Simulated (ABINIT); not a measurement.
The system is Yb.

```
Yb
1.0
     0.00000    2.74310    2.74310
     2.74310    0.00000    2.74310
     2.74310    2.74310    0.00000
Yb
1
Direct
  0.00000 0.00000 0.00000
```

* Program: ABINIT 10.8.3 (patched build)
* Task: relaxation of cell and atoms
* Functional: PBE
* Potentials or basis: PseudoDojo NC SR PBE v0.4 lanthanides 3+ (4f in core; v0.4.1 standard for the other elements)
* Cutoff: 680 eV
* k mesh: 6 × 6 × 6
* Occupations: fermi-dirac, width 0.05 eV
* Spin: collinear spin, ferromagnetic start
* Starting moments: [1.0] μB

At the start: pressure -8.4 GPa; volume 41.28 Å³/atom.

Question: How do energy, volume and symmetry change on relaxing?

Answer: Over 6 steps the energy falls by 398.0 meV/atom and the volume is 29.43 Å³/atom (-28.7 %); space group Fm-3m (No. 225, to 0.05 Å); moment 0.00 μB per cell.

Step by step:
| step | energy change (eV) | largest force (eV/Å) | pressure (GPa) | volume (Å³) |
| --- | --- | --- | --- | --- |
| 1 | 0.0000 | 0.0000 | -8.40 | 41.28 |
| 2 | -0.0542 | 0.0000 | -8.12 | 40.23 |
| 3 | -0.3098 | 0.0000 | 7.76 | 25.38 |
| 4 | -0.3935 | 0.0000 | -1.40 | 30.43 |
| 5 | -0.3980 | 0.0000 | -0.09 | 29.49 |
| 6 | -0.3980 | 0.0000 | 0.00 | 29.43 |

Final structure:
```
Yb
1.0
     0.00000    2.45050    2.45050
     2.45050    0.00000    2.45050
     2.45050    2.45050    0.00000
Yb
1
Direct
  0.00000 0.00000 0.00000
```

Caveat: the electronic state changed during the relaxation; the volume moved by over 15 %; the volume moved by -29 % from the deposited cell, more than functionals usually miss.

Cost: the PBE cell relaxation behind this took 19 s of wall time on 4 MPI ranks of AMD EPYC 9R45 (Zen 5). The command was `mpirun --bind-to none -np 4 abinit run.abi > log 2>&1`. The host was shared with other jobs, which can slow a run.
